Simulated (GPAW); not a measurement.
A run of GPAW 26.7.0 is set up as follows.

run.py

```python
from ase.dft.bandgap import bandgap
from ase.io import read, write
from ase.units import GPa
from gpaw import GPAW, PW

atoms = read('AlAs.xyz')

calc = GPAW(mode=PW(600),
            xc='PBE',
            kpts={'size': (9, 9, 9), 'gamma': True},
            occupations={'name': 'methfessel-paxton', 'order': 0, 'width': 0.1},
            nbands=11,
            convergence={'density': 1e-05, 'energy': 1e-05},
            maxiter=150,
            txt='gpaw.txt')
atoms.calc = calc
energy = atoms.get_potential_energy()
forces = atoms.get_forces()
stress = atoms.get_stress()
calc.write('gs.gpw')
write('result.traj', atoms)
print(f'Energy: {energy:.6f} eV')
print('Forces (eV/A):')
print(forces.round(4))
print('Stress (GPa):', (stress / GPa).round(3))
print('Fermi level:', round(calc.get_fermi_level(), 4), 'eV')
print(f'Gap: {bandgap(calc)[0]:.4f} eV, direct: {bandgap(calc, direct=True)[0]:.4f} eV')
```

Contents of AlAs.xyz:

```xyz
2
Lattice="0.0000000000 2.6484560000 2.6484560000 2.6484560000 0.0000000000 2.6484560000 2.6484560000 2.6484560000 0.0000000000" Properties=species:S:1:pos:R:3 pbc="T T T"
As     0.0000000000      0.0000000000      0.0000000000
Al     2.6484560000      2.6484560000      2.6484560000
```

Potentials or basis: GPAW PAW data sets (gpaw-data 1.2.1), pw.

Command:

```bash
$ OMP_NUM_THREADS=1 python run.py
```

(1) Predict the band gap on the k mesh.

(2) Estimate the pressure.

Results:

(1) none (metal or under the smearing width).

(2) 0.4 GPa.

Time and hardware: the PBE single point behind this (2 atoms in its input) took 8.9 s of wall time on one thread of Arm Neoverse V2. The host was shared with other jobs, which can slow a run.
